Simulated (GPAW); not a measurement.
Runs of GPAW 26.7.0 on ZrC. The structure is cubic, space group Fm-3m (No. 225). Conventional cell: a = 4.730 Å, b = 4.730 Å, c = 4.730 Å, α = 90.00°, β = 90.00°, γ = 90.00°. Zr (site symmetry m-3m) is surrounded by 6 C at 2.37 Å. Around C (site symmetry m-3m) lie 6 Zr at 2.37 Å. 

| task | level | potentials or basis | cell | optimizer | fmax | max steps | convergence | gap on the mesh (eV) | pressure (GPa) | relaxed volume (Å³/atom) |
| --- | --- | --- | --- | --- | --- | --- | --- | --- | --- | --- |
| relaxation of cell and atoms | PBEsol | PAW data sets generated in the run's folder for this functional, pw | relaxed | BFGS | 0.02 eV/Å | 60 | density=1e-05 forces=0.0001 | none | 0.0 | 12.67 |
| relaxation of cell and atoms | PBEsol+D3 | PAW data sets generated in the run's folder for this functional, pw | relaxed | BFGS | 0.02 eV/Å | 60 | density=1e-05 forces=0.0001 | none | 0.0 | (a) |
| relaxation of cell and atoms | PBEsol+D4 | PAW data sets generated in the run's folder for this functional, pw | relaxed | BFGS | 0.02 eV/Å | 60 | density=1e-05 forces=0.0001 | none | 0.0 | (b) |
| relaxation of cell and atoms | PBEsol+D3(BJ)+ATM | PAW data sets generated in the run's folder for this functional, pw | relaxed | BFGS | 0.02 eV/Å | 60 | density=1e-05 forces=0.0001 | none | 0.0 | 12.44 |
| relaxation of cell and atoms | PBEsol+D3(BJ) | PAW data sets generated in the run's folder for this functional, pw | relaxed | BFGS | 0.02 eV/Å | 60 | density=1e-05 forces=0.0001 | none | 0.0 | 12.40 |

Alike in all rows: no spin polarisation; k mesh 10 × 10 × 10; cutoff (eV) 800; smearing fermi-dirac 0.05 eV.

Q: Fill in the values left out.

A: (a) 12.49; (b) 12.57.

Caveats: the real-space grid changes only in steps as the cell moves; pairwise dispersion overbinds metals, which lowers pressure and volume (some runs).

A k mesh can miss the band edges, and the runs leave out spin-orbit coupling on Zr.

A gap of «none» marks a metal or a gap under the smearing width.

Run times: 5 timed runs behind this (inputs of 2 atoms) took 1.7 to 3.5 min of wall time each (median 1.7 min), on one thread of Arm Neoverse V1. For example: PBEsol cell relaxation, 1.7 min; PBEsol+D3 cell relaxation, 1.7 min; PBEsol+D3(BJ) cell relaxation, 1.7 min; PBEsol+D4 cell relaxation, 3.5 min. Each time covers all that its run computed. The hosts were shared, so the times are rough.
